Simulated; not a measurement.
BP: a jump of F

All numbers below come from an electronic-structure code, DFT PBE, scalar-relativistic, plane waves, PAW. Run with 420 eV cutoff, 2×2×2 k-mesh, shifted by half a step, Gaussian smearing of 0.02 eV, no spin polarisation.

In a supercell of 32 host sites with charge -1, interstitial F hops to an equivalent place, moving 2.65 Å between the relaxed ends. Climbing-image nudged elastic band at fixed cell with images 0 (start) to 6 (end), the path measured over all atoms, converged to 0.05 eV/Å; the order of the saddle wasn't checked, and the small cell leaves errors of about a tenth of an eV.

Start:

```yaml
crystal:
  lattice:
    - [-4.79962, -2.77106, -5.30562]
    - [4.79962, 2.77106, -5.30562]
    - [3.19974, -5.54212, 5.30562]
  atoms:
    - { symbol: B, position: [0.20825, 0.04147, 0.74826] }
    - { symbol: B, position: [0.46004, 0.29323, 0.25179] }
    - { symbol: B, position: [0.33124, 0.66698, 0.49916] }
    - { symbol: B, position: [0.83211, 0.16786, 0.50088] }
    - { symbol: B, position: [0.08367, 0.41405, 0.00001] }
    - { symbol: B, position: [0.58063, 0.91778, 0.00001] }
    - { symbol: B, position: [0.70498, 0.53658, 0.74638] }
    - { symbol: B, position: [0.95863, 0.79023, 0.25365] }
    - { symbol: B, position: [0.41527, 0.08239, 0.49890] }
    - { symbol: B, position: [0.66575, 0.33433, 0.99998] }
    - { symbol: B, position: [0.54189, 0.70807, 0.25014] }
    - { symbol: B, position: [0.04418, 0.21692, 0.25802] }
    - { symbol: B, position: [0.29171, 0.45789, 0.74983] }
    - { symbol: B, position: [0.78615, 0.95890, 0.74196] }
    - { symbol: B, position: [0.91636, 0.58347, 0.50105] }
    - { symbol: B, position: [0.17341, 0.82913, 0.99997] }
    - { symbol: P, position: [0.02165, 0.85476, 0.74828] }
    - { symbol: P, position: [0.27334, 0.10648, 0.25168] }
    - { symbol: P, position: [0.14763, 0.48454, 0.50357] }
    - { symbol: P, position: [0.64405, 0.98098, 0.49644] }
    - { symbol: P, position: [0.89544, 0.23114, 0.00001] }
    - { symbol: P, position: [0.40008, 0.72812, 0.99997] }
    - { symbol: P, position: [0.51951, 0.35208, 0.74800] }
    - { symbol: P, position: [0.77150, 0.60405, 0.25197] }
    - { symbol: P, position: [0.22925, 0.89552, 0.49950] }
    - { symbol: P, position: [0.47794, 0.14672, 0.00001] }
    - { symbol: P, position: [0.35359, 0.52101, 0.25020] }
    - { symbol: P, position: [0.85519, 0.02522, 0.25483] }
    - { symbol: P, position: [0.10340, 0.27080, 0.74982] }
    - { symbol: P, position: [0.60039, 0.77041, 0.74522] }
    - { symbol: P, position: [0.72979, 0.39603, 0.50052] }
    - { symbol: P, position: [0.98226, 0.64197, 0.99999] }
    - { symbol: F, position: [0.90163, 0.89984, 0.00000] }
```

Atom 33 jumps to (0.009, 0.005, -12.211) Å.

(1) Give the energy along the band and the structure at its top.

## Answers

(1)
| image | path (Å) | E − E(0) (eV) | F x (Å) | F y (Å) | F z (Å) | force on F (eV/Å) |
| --- | --- | --- | --- | --- | --- | --- |
| 0 | 0.00 | 0.000 | -0.009 | -0.005 | -9.558 | 0.02 |
| 1 | 0.45 | 0.654 | -0.006 | -0.003 | -9.976 | 2.57 |
| 2 | 0.89 | 2.001 | -0.001 | -0.001 | -10.414 | 2.66 |
| 3 | 1.34 | 2.678 | 0.002 | 0.001 | -10.861 | 0.04 |
| 4 | 1.81 | 1.978 | 0.002 | 0.001 | -11.330 | 2.57 |
| 5 | 2.28 | 0.650 | 0.004 | 0.002 | -11.787 | 2.46 |
| 6 | 2.74 | 0.000 | 0.009 | 0.005 | -12.211 | 0.02 |

Barrier 2.68 eV. Image 3:
```yaml
crystal:
  lattice:
    - [-4.79962, -2.77106, -5.30562]
    - [4.79962, 2.77106, -5.30562]
    - [3.19974, -5.54212, 5.30562]
  atoms:
    - { symbol: B, position: [0.20554, 0.03765, 0.74759] }
    - { symbol: B, position: [0.45795, 0.29007, 0.25241] }
    - { symbol: B, position: [0.33250, 0.66642, 0.50104] }
    - { symbol: B, position: [0.83146, 0.16538, 0.49896] }
    - { symbol: B, position: [0.07875, 0.41525, 0.00000] }
    - { symbol: B, position: [0.58678, 0.91749, 0.00000] }
    - { symbol: B, position: [0.71067, 0.54393, 0.75004] }
    - { symbol: B, position: [0.96062, 0.79389, 0.24996] }
    - { symbol: B, position: [0.42518, 0.08696, 0.51022] }
    - { symbol: B, position: [0.65716, 0.34354, 0.00000] }
    - { symbol: B, position: [0.54245, 0.70713, 0.25059] }
    - { symbol: B, position: [0.04572, 0.22281, 0.26889] }
    - { symbol: B, position: [0.29186, 0.45654, 0.74941] }
    - { symbol: B, position: [0.77683, 0.95392, 0.73111] }
    - { symbol: B, position: [0.91497, 0.57675, 0.48978] }
    - { symbol: B, position: [0.18096, 0.81995, 0.00000] }
    - { symbol: P, position: [0.01675, 0.83890, 0.73245] }
    - { symbol: P, position: [0.28430, 0.10645, 0.26755] }
    - { symbol: P, position: [0.14800, 0.48500, 0.50737] }
    - { symbol: P, position: [0.64063, 0.97763, 0.49263] }
    - { symbol: P, position: [0.88071, 0.24126, 0.00000] }
    - { symbol: P, position: [0.40487, 0.72229, 0.00000] }
    - { symbol: P, position: [0.52096, 0.35682, 0.74987] }
    - { symbol: P, position: [0.77109, 0.60695, 0.25013] }
    - { symbol: P, position: [0.23203, 0.89783, 0.50169] }
    - { symbol: P, position: [0.47656, 0.14650, 0.00000] }
    - { symbol: P, position: [0.35232, 0.51901, 0.24964] }
    - { symbol: P, position: [0.85753, 0.02545, 0.25301] }
    - { symbol: P, position: [0.10268, 0.26937, 0.75036] }
    - { symbol: P, position: [0.60451, 0.77244, 0.74699] }
    - { symbol: P, position: [0.73034, 0.39614, 0.49831] }
    - { symbol: P, position: [0.98386, 0.64637, 0.00000] }
    - { symbol: F, position: [0.02338, 0.02379, 0.00001] }
```

Cost: 1 run of about 8.9 core-minutes, on Arm Neoverse V2 (shared hosts).